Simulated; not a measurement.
**From barrier to diffusion: N in AlRu**

All numbers below come from an electronic-structure code, DFT PBEsol, scalar-relativistic, plane waves, PAW. (420 eV cutoff, 4×4×4 k-mesh, shifted by half a step, Gaussian smearing of 0.10 eV, no spin polarisation)

Host crystal, relaxed:

```xyz
2
Lattice="2.9763 0.0000 0.0000 0.0000 2.9763 0.0000 0.0000 0.0000 2.9763" Properties=species:S:1:pos:R:3 pbc="T T T"
Al    0.0000    0.0000    0.0000
Ru    1.4882    1.4882    1.4882
```

In a supercell of 16 host sites, interstitial N hops to an equivalent place, moving 2.10 Å. Climbing-image nudged elastic band at fixed cell; the order of the saddle wasn't checked, and the small cell leaves errors of about a tenth of an eV.

A cell with an odd number of electrons and no spin polarisation is a metal by construction and may be lower with spin.

| image | path (Å) | E − E(0) (eV) |
| --- | --- | --- |
| 0 | 0.00 | 0.000 |
| 1 | 0.61 | 1.072 |
| 2 | 1.23 | 2.065 |
| 3 | 1.84 | 1.073 |
| 4 | 2.46 | 0.000 |

What are the barriers forward and back, and what attempt frequency does the shape suggest?

Forward 2.06 eV, back 2.06 eV, the ends being level. For a sinusoidal profile E_b sin²(πx/l), with the N atom alone moving, ν = (1/l)√(E_b/2m) = 1.3×10¹³ s⁻¹, within an order of magnitude of the customary 10¹³ s⁻¹; a true prefactor needs the vibrations at the minimum and at the saddle.

With ν = 10¹³ s⁻¹, give the forward jump rate along this one path, the wait 1/k for that jump, the diffusivity D ≈ l²k and the distance √(Dt) covered in an hour at 300, 600 and 1000 K, taking the host as solid throughout.

k = ν exp(−E_b/k_BT):
| T (K) | k (1/s) | wait (s) | D (cm²/s) | √(Dt) in 1 h (nm) |
| --- | --- | --- | --- | --- |
| 300 | 2.0×10⁻²² | 4.9×10²¹ | 9.1×10⁻³⁸ | 1.8×10⁻¹⁰ |
| 600 | 4.5×10⁻⁵ | 2.2×10⁴ | 2.0×10⁻²⁰ | 0.085 |
| 1000 | 392 | 2.6×10⁻³ | 1.7×10⁻¹³ | 250 |

D = l²k holds for six equivalent jumps in three dimensions (z l²k/6) and is a scale otherwise. Long-range transport needs a connected net of such jumps, and traps slow it. D is that of an interstitial already there. An error of 0.1 eV in the barrier changes k by a factor of 48 at 300 K and 3.2 at 1000 K.

Cost: 1 run of about 13 core-minutes, on Oxide Virtual Turin-like Processor (Zen 5) (shared hosts).